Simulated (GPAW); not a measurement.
# ZnSe (Stilleite) (F-43m) in GPAW: further runs, part 2 of 2

GPAW 26.7.0. Earlier steps stand in the parts before.

### Step 4. Relaxation of cell and atoms, PBE+D4

File run.py:

```python
from ase.calculators.mixing import SumCalculator
from ase.filters import FrechetCellFilter
from ase.io import read, write
from ase.optimize import FIRE
from dftd4.ase import DFTD4
from gpaw import GPAW, PW

atoms = read('ZnSe.xyz')

calc = GPAW(mode=PW(600),
            xc='PBE',
            kpts={'size': (8, 8, 8), 'gamma': True},
            occupations={'name': 'fermi-dirac', 'width': 0.05},
            nbands=18,
            convergence={'density': 1e-05, 'forces': 0.0001},
            maxiter=150,
            txt='gpaw.txt')
atoms.calc = SumCalculator([calc, DFTD4(method='pbe')])
opt = FIRE(FrechetCellFilter(atoms), trajectory='relax.traj', logfile='-')
done = opt.run(fmax=0.01, steps=60)
calc.write('gs.gpw')
write('result.traj', atoms)
print('Converged:', done)
print('Cell:', atoms.cell.cellpar().round(4))
print('Volume:', round(atoms.get_volume(), 4))
print(atoms.get_scaled_positions().round(5))
```

File ZnSe.xyz:

```xyz
2
Lattice="0.0000000000 2.8338000000 2.8338000000 2.8338000000 0.0000000000 2.8338000000 2.8338000000 2.8338000000 0.0000000000" Properties=species:S:1:pos:R:3 pbc="T T T"
Se     4.2507000000      4.2507000000      4.2507000000
Zn     0.0000000000      0.0000000000      0.0000000000
```

Potentials or basis: GPAW PAW data sets (gpaw-data 1.2.1), pw.

Command:

```sh
> OMP_NUM_THREADS=1 python run.py
```

gpaw.txt:

```text
__  _  _
 | _ |_)|_||  |
 |__||  | ||/\| - 26.7.0

Input parameters:
  mode=PW(ecut=600.0),
  convergence={'density': 1e-05, 'forces': 0.0001},
  kpts=MonkhorstPack(size=(8, 8, 8), gamma=True),
  maxiter=150,
  nbands=18,
  occupations=Occupations(name='fermi-dirac', width=0.05),
  xc=XC(name='PBE')

Diagonalizing LCAO Hamiltonian
Converting LCAO to pw mode

                    Se

       Zn

Atoms  # Å, Bohr magnetons
|   | symbol |        x |        y |        z |    initial magnetic moments |
|---|--------|----------|----------|----------|-----------------------------|
| 0 |     Se | 4.250700 | 4.250700 | 4.250700 | ( 0.0000,  0.0000,  0.0000) |
| 1 |     Zn | 0.000000 | 0.000000 | 0.000000 | ( 0.0000,  0.0000,  0.0000) |

Unit cell  # Å
| periodic |        x |        y |        z |  lengths |    angles |
|----------|----------|----------|----------|----------|-----------|
|      yes | 0.000000 | 2.833800 | 2.833800 | 4.007598 | 60.000000 |
|      yes | 2.833800 | 0.000000 | 2.833800 | 4.007598 | 60.000000 |
|      yes | 2.833800 | 2.833800 | 0.000000 | 4.007598 | 60.000000 |

Number of symmetries: 24
Symmetry operations  # r_c * U_cc + t_c -> r_c
|    | kind |            matrix            |
|----|------|------------------------------|
|  0 |  E   |  1, 0, 0,  0, 1, 0,  0, 0, 1 |
|  1 |  σ   |  1, 0, 0,  0, 0, 1,  0, 1, 0 |
|  2 |  σ   |  1, 0,-1,  0, 1,-1,  0, 0,-1 |
|  3 |  C3  |  1, 0,-1,  0, 0,-1,  0, 1,-1 |
|  4 |  C3  |  1,-1, 0,  0,-1, 1,  0,-1, 0 |
|  5 |  σ   |  1,-1, 0,  0,-1, 0,  0,-1, 1 |
|  6 |  σ   |  0, 1, 0,  1, 0, 0,  0, 0, 1 |
|  7 |  C3  |  0, 1, 0,  0, 0, 1,  1, 0, 0 |
|  8 |  C2  |  0, 1,-1,  1, 0,-1,  0, 0,-1 |
|  9 |  S4  |  0, 1,-1,  0, 0,-1,  1, 0,-1 |
| 10 |  C3  |  0, 0, 1,  1, 0, 0,  0, 1, 0 |
| 11 |  σ   |  0, 0, 1,  0, 1, 0,  1, 0, 0 |
| 12 |  S4  |  0, 0,-1,  1, 0,-1,  0, 1,-1 |
| 13 |  C3  |  0, 0,-1,  0, 1,-1,  1, 0,-1 |
| 14 |  S4  |  0,-1, 1,  1,-1, 0,  0,-1, 0 |
| 15 |  C2  |  0,-1, 1,  0,-1, 0,  1,-1, 0 |
| 16 |  C3  |  0,-1, 0,  1,-1, 0,  0,-1, 1 |
| 17 |  S4  |  0,-1, 0,  0,-1, 1,  1,-1, 0 |
| 18 |  S4  | -1, 1, 0, -1, 0, 1, -1, 0, 0 |
| 19 |  C3  | -1, 1, 0, -1, 0, 0, -1, 0, 1 |
| 20 |  C3  | -1, 0, 1, -1, 1, 0, -1, 0, 0 |
| 21 |  S4  | -1, 0, 1, -1, 0, 0, -1, 1, 0 |
| 22 |  σ   | -1, 0, 0, -1, 1, 0, -1, 0, 1 |
| 23 |  C2  | -1, 0, 0, -1, 0, 1, -1, 1, 0 |

BZ-sampling:
  Number of BZ points: 512
  Number of IBZ points: 29

  Monkhorst-Pack size: [8, 8, 8]
  Monkhorst-Pack shift: [0.0625, 0.0625, 0.0625]

K-points  # in reciprocal-cell coordinates
|     |                                coordinates |     weight |
|-----|--------------------------------------------|------------|
|   0 | (  0.00000000,   0.00000000,   0.00000000) | 0.00195312 |
|   1 | (  0.12500000,   0.12500000,   0.00000000) | 0.01171875 |
|   2 | (  0.12500000,   0.12500000,   0.12500000) | 0.01562500 |
|   3 | (  0.25000000,   0.12500000,   0.12500000) | 0.02343750 |
|   4 | (  0.25000000,   0.25000000,   0.00000000) | 0.01171875 |
|   5 | (  0.25000000,   0.25000000,   0.12500000) | 0.04687500 |
|   6 | (  0.25000000,   0.25000000,   0.25000000) | 0.01562500 |
|   7 | (  0.37500000,   0.25000000,  -0.37500000) | 0.04687500 |
|   8 | (  0.37500000,   0.25000000,   0.12500000) | 0.04687500 |
|   9 | (  0.37500000,   0.25000000,   0.25000000) | 0.04687500 |
| ... |                                            |            |
|  28 | (  0.50000000,   0.50000000,   0.50000000) | 0.00781250 |

Plane wave coefficients: 1540
Cutoff: 600.0 eV

Spin-components: 1 (collinear spins)
Bands:           18
Projectors:      11
Spin-degeneracy: 2
Datatype:        complex128

Parallelization:
  kpt:    1
  domain: 1
  band:   1

Density:
  Valence electrons: 18.0
  Components: 1
  Grid points: [24 24 24]
  Charge: 0.0  # |e|

Potential:
  Grid points: [24 24 24]
[... 105 lines left out ...]
Energy contributions:
  Kinetic:          13.002358
  Coulomb:         -11.063022
  Zero:             -0.038453
  External:          0.000000
  Xc:               -8.002290
  Entropy:          -0.000000
  Spinorbit:         0.000000
  ----------------------------
  Free energy:      -6.101407
  Extrapolated:     -6.101407

dipole moment: (-7.090358, -7.090358, -7.090358)  # |e|*Ang

Fermi level: 4.555
Eigenvalues  # (at kpt = [0.000, 0.000, 0.000])
| band index |      eig [eV] | occ [0-2] |
|------------|---------------|-----------|
|          0 |        -9.375 |     2.000 |
|          1 |        -2.645 |     2.000 |
|          2 |        -2.645 |     2.000 |
|          3 |        -2.645 |     2.000 |
|          4 |        -2.279 |     2.000 |
|          5 |        -2.279 |     2.000 |
[... 10 lines left out ...]
|         16 |        16.945 |     0.000 |
|         17 |        16.945 |     0.000 |

Gap: 1.298 eV
Transition (v -> c):
  (s=0, k=0, n=8, [0.00, 0.00, 0.00]) -> (s=0, k=0, n=9, [0.00, 0.00, 0.00])
No difference between direct/indirect transitions

Stress tensor  # eV/Ang^3
|         x |         y |         z |
|-----------|-----------|-----------|
| -0.013040 | -0.000000 |  0.000000 |
| -0.000000 | -0.013040 |  0.000000 |
|  0.000000 |  0.000000 | -0.013040 |

Forces  # eV/Ang
|       x |       y |        z |
|---------|---------|----------|
| 0.00000 | 0.00000 | -0.00000 |  # Se   0
| 0.00000 | 0.00000 |  0.00000 |  # Zn   1

Diagonalizing LCAO Hamiltonian
Converting LCAO to pw mode

                    Se

       Zn

Atoms  # Å, Bohr magnetons
|   | symbol |         x |         y |         z |    initial magnetic moments |
|---|--------|-----------|-----------|-----------|-----------------------------|
| 0 |     Se |  4.249791 |  4.249791 |  4.249791 | ( 0.0000,  0.0000,  0.0000) |
| 1 |     Zn | -0.000000 | -0.000000 | -0.000000 | ( 0.0000,  0.0000,  0.0000) |

Unit cell  # Å
| periodic |        x |        y |        z |  lengths |    angles |
|----------|----------|----------|----------|----------|-----------|
|      yes | 0.000000 | 2.833194 | 2.833194 | 4.006741 | 59.999999 |
|      yes | 2.833194 | 0.000000 | 2.833194 | 4.006741 | 59.999999 |
|      yes | 2.833194 | 2.833194 | 0.000000 | 4.006741 | 59.999999 |

Number of symmetries: 6
Symmetry operations  # r_c * U_cc + t_c -> r_c
|   | kind |            matrix            |
|---|------|------------------------------|
| 0 |  E   |  1, 0, 0,  0, 1, 0,  0, 0, 1 |
| 1 |  σ   |  1, 0, 0,  0, 0, 1,  0, 1, 0 |
| 2 |  σ   |  0, 1, 0,  1, 0, 0,  0, 0, 1 |
| 3 |  C3  |  0, 1, 0,  0, 0, 1,  1, 0, 0 |
| 4 |  C3  |  0, 0, 1,  1, 0, 0,  0, 1, 0 |
| 5 |  σ   |  0, 0, 1,  0, 1, 0,  1, 0, 0 |

BZ-sampling:
  Number of BZ points: 512
  Number of IBZ points: 65

  Monkhorst-Pack size: [8, 8, 8]
  Monkhorst-Pack shift: [0.0625, 0.0625, 0.0625]

K-points  # in reciprocal-cell coordinates
|     |                                coordinates |     weight |
|-----|--------------------------------------------|------------|
|   0 | (  0.00000000,   0.00000000,   0.00000000) | 0.00195312 |
|   1 | (  0.12500000,   0.00000000,  -0.12500000) | 0.01171875 |
|   2 | (  0.12500000,   0.00000000,   0.00000000) | 0.01171875 |
|   3 | (  0.12500000,   0.12500000,  -0.12500000) | 0.01171875 |
|   4 | (  0.12500000,   0.12500000,   0.00000000) | 0.01171875 |
|   5 | (  0.12500000,   0.12500000,   0.12500000) | 0.00390625 |
|   6 | (  0.25000000,  -0.12500000,  -0.12500000) | 0.01171875 |
|   7 | (  0.25000000,   0.00000000,  -0.25000000) | 0.01171875 |
|   8 | (  0.25000000,   0.00000000,  -0.12500000) | 0.02343750 |
|   9 | (  0.25000000,   0.00000000,   0.00000000) | 0.01171875 |
| ... |                                            |            |
|  64 | (  0.50000000,   0.50000000,   0.50000000) | 0.00195312 |

Plane wave coefficients: 1540
Cutoff: 600.0 eV

Spin-components: 1 (collinear spins)
Bands:           18
Projectors:      11
Spin-degeneracy: 2
Datatype:        complex128

Parallelization:
  kpt:    1
  domain: 1
  band:   1

Density:
  Valence electrons: 18.0
  Components: 1
  Grid points: [24 24 24]
  Charge: 0.0  # |e|
[... 806 lines left out ...]
Energy contributions:
  Kinetic:          13.330728
  Coulomb:         -11.321517
  Zero:             -0.038905
  External:          0.000000
  Xc:               -8.068353
  Entropy:          -0.000000
  Spinorbit:         0.000000
  ----------------------------
  Free energy:      -6.098048
  Extrapolated:     -6.098048

dipole moment: (14.379116, 14.379116, 14.379116)  # |e|*Ang

Fermi level: 4.622
Eigenvalues  # (at kpt = [0.000, 0.000, 0.000])
| band index |      eig [eV] | occ [0-2] |
|------------|---------------|-----------|
|          0 |        -9.352 |     2.000 |
|          1 |        -2.607 |     2.000 |
|          2 |        -2.607 |     2.000 |
|          3 |        -2.607 |     2.000 |
|          4 |        -2.237 |     2.000 |
|          5 |        -2.237 |     2.000 |
[... 10 lines left out ...]
|         16 |        17.013 |     0.000 |
|         17 |        17.013 |     0.000 |

Gap: 1.319 eV
Transition (v -> c):
  (s=0, k=0, n=8, [0.00, 0.00, 0.00]) -> (s=0, k=0, n=9, [0.00, 0.00, 0.00])
No difference between direct/indirect transitions

Stress tensor  # eV/Ang^3
|         x |         y |         z |
|-----------|-----------|-----------|
| -0.015230 | -0.000000 | -0.000000 |
| -0.000000 | -0.015230 | -0.000000 |
| -0.000000 | -0.000000 | -0.015230 |

Forces  # eV/Ang
|        x |        y |        z |
|----------|----------|----------|
|  0.00000 |  0.00000 |  0.00000 |  # Se   0
| -0.00000 | -0.00000 | -0.00000 |  # Zn   1

# Writing to gs.gpw (mode='')
```

Results:

```yaml
Free_energy: -6.7353 eV
Relaxed_volume: 22.64 Å³/atom
Relaxed_cell: a = 4.001 Å, b = 4.001 Å, c = 4.001 Å, α = 60.00°, β = 60.00°, γ = 60.00°
Space_group_after_relaxing_to_0.05_Å: F-43m (No. 216)
Energy_gained_by_relaxing: 0.1 meV/atom
Ionic_steps: 5
Pressure_after_relaxing: 0.0 GPa
Band_gap_on_the_k_mesh: 1.32 eV, direct
Dispersion_energy_per_atom: -0.319 eV
```

The path:
```csv
step,energy change (eV),largest force (eV/Å),pressure (GPa),volume (Å³)
1,0.0000,0.0000,-0.30,45.51
2,0.0000,0.0000,-0.26,45.48
3,-0.0001,0.0000,-0.19,45.43
4,-0.0002,0.0000,-0.08,45.36
5,-0.0002,0.0000,0.03,45.28
```

Final structure:
```
Se Zn
1.0
     0.00000    2.82889    2.82889
     2.82889    0.00000    2.82889
     2.82889    2.82889    0.00000
Se Zn
1 1
Direct
  0.75000 0.75000 0.75000
  0.00000 0.00000 0.00000
```

Levels at points of the mesh, in eV from the valence-band top:
```
           k point  band 7  band 8  band 9  band 10  band 11  band 12
(0.00, 0.00, 0.00)    0.00    0.00    0.00     1.32     5.81     5.81
(0.50, 0.00, 0.00)   -5.25   -0.87   -0.87     2.56     6.39     6.39
(0.50, 0.50, 0.00)   -4.76   -2.20   -2.20     2.97     3.47    10.77
(0.50, 0.50, 0.50)   -5.25   -0.87   -0.87     2.56     6.39     6.39
```

Caveat: the real-space grid changes only in steps as the cell moves. As with any semilocal functional, this PBE gap is likely too small.

### Step 5. Relaxation of cell and atoms, PBEsol+D3(BJ)

File run.py:

```python
from ase import Atoms
from ase.calculators.mixing import SumCalculator
from ase.filters import FrechetCellFilter
from ase.io import write
from ase.optimize import BFGS
from dftd3.ase import DFTD3
from gpaw import GPAW, PW, setup_paths

setup_paths.insert(0, '.')

atoms = Atoms(['Se', 'Zn'],
              cell=[[0.0, 2.8338, 2.8338],
                    [2.8338, 0.0, 2.8338],
                    [2.8338, 2.8338, 0.0]],
              scaled_positions=[[0.75, 0.75, 0.75],
                                [0.0, 0.0, 0.0]],
              pbc=True)

calc = GPAW(mode=PW(600),
            xc='PBEsol',
            kpts={'size': (8, 8, 8), 'gamma': True},
            occupations={'name': 'fermi-dirac', 'width': 0.05},
            nbands=18,
            convergence={'density': 1e-05, 'forces': 0.0001},
            maxiter=150,
            txt='gpaw.txt')
atoms.calc = SumCalculator([calc, DFTD3(method='pbesol', damping='d3bj')])
opt = BFGS(FrechetCellFilter(atoms), trajectory='relax.traj', logfile='-')
done = opt.run(fmax=0.05, steps=60)
calc.write('gs.gpw')
write('result.traj', atoms)
print('Converged:', done)
print('Cell:', atoms.cell.cellpar().round(4))
print('Volume:', round(atoms.get_volume(), 4))
print(atoms.get_scaled_positions().round(5))
```

Potentials or basis: PAW data sets generated in the run's folder for this functional, pw.

Command:

```sh
> gpaw-setup -f PBEsol Se Zn
> OMP_NUM_THREADS=1 python run.py
```

The run converged. Its results:

```yaml
Free_energy: -7.4357 eV
Relaxed_volume: 21.61 Å³/atom
Relaxed_cell: a = 3.939 Å, b = 3.939 Å, c = 3.939 Å, α = 60.00°, β = 60.00°, γ = 60.00°
Space_group_after_relaxing_to_0.05_Å: F-43m (No. 216)
Energy_gained_by_relaxing: 11.0 meV/atom
Ionic_steps: 3
Pressure_after_relaxing: 0.2 GPa
Band_gap_on_the_k_mesh: 1.38 eV, direct
Dispersion_energy_per_atom: -0.299 eV
```

The path:
```csv
step,energy change (eV),largest force (eV/Å),pressure (GPa),volume (Å³)
1,0.0000,0.0000,-3.12,45.51
2,-0.0076,0.0000,-2.57,45.08
3,-0.0219,0.0000,0.18,43.22
```

Final structure:
```yaml
crystal:
  lattice:
    - [0.00000, 2.78535, 2.78535]
    - [2.78535, 0.00000, 2.78535]
    - [2.78535, 2.78535, 0.00000]
  atoms:
    - { symbol: Se, position: [0.75000, 0.75000, 0.75000] }
    - { symbol: Zn, position: [0.00000, 0.00000, 0.00000] }
```

Levels at points of the mesh, in eV from the valence-band top:
```
           k point  band 6  band 7  band 8  band 9  band 10  band 11  band 12  band 13
(0.00, 0.00, 0.00)   -6.33    0.00    0.00    0.00     1.38     5.73     5.73     5.73
(0.50, 0.50, 0.00)   -6.13   -5.00   -2.40   -2.40     2.72     3.37    10.99    11.54
(0.50, 0.50, 0.50)   -6.14   -5.61   -0.95   -0.95     2.54     6.30     6.30     8.53
```

Caveat: the real-space grid changes only in steps as the cell moves.

### Step 6. The runs side by side

```csv
task,level,potentials or basis,cell,smearing,optimizer,fmax,max steps,target pressure,convergence,gap on the mesh (eV),pressure (GPa),relaxed volume (Å³/atom)
single point,PBE,"GPAW PAW data sets (gpaw-data 1.2.1), pw",as given,gaussian 0.028 eV,-,-,-,-,-,1.30,2.1,-
relaxation of cell and atoms,PBE+D3(BJ),"GPAW PAW data sets (gpaw-data 1.2.1), pw",relaxed to -1 GPa,fermi-dirac 0.05 eV,BFGS,0.01 eV/Å,100,-1 GPa,density=1e-05 forces=0.0001,1.26,-1.0,-
relaxation of cell and atoms,PBE+D4,"GPAW PAW data sets (gpaw-data 1.2.1), pw",relaxed,fermi-dirac 0.05 eV,FIRE,0.01 eV/Å,60,-,density=1e-05 forces=0.0001,1.32,0.0,22.64
relaxation of cell and atoms,PBEsol+D3(BJ),"PAW data sets generated in the run's folder for this functional, pw",relaxed,fermi-dirac 0.05 eV,BFGS,0.05 eV/Å,60,-,density=1e-05 forces=0.0001,1.38,0.2,21.61
```

Alike in all rows: no spin polarisation; k mesh 8 × 8 × 8; cutoff (eV) 600.

Caveats: the real-space grid changes only in steps as the cell moves (some runs).

Absolute energies hang on the potentials; compare differences alone.

### Step 7. How close it comes

Step 2. Against the measured gap of ZnSe, 2.695 eV (an exciton energy, a little under the gap; 300 K; “Alloy Disordering Effects on the Thermal Conductivity and Energy Gap Temperature Dependence of Cd1−xZnxSe Ternary Crystals Grown by the Bridgman Method”, 2023, pmc:10253836), the calculated 1.30 eV is off by -1.40 eV. So large a miss can be the level of theory's own, or it may mean another phase, state or a wrong row. Spin-orbit coupling on Se is left out. The value is that of PBE, without temperature or zero-point motion. Semilocal functionals fall short of measured gaps as a rule.
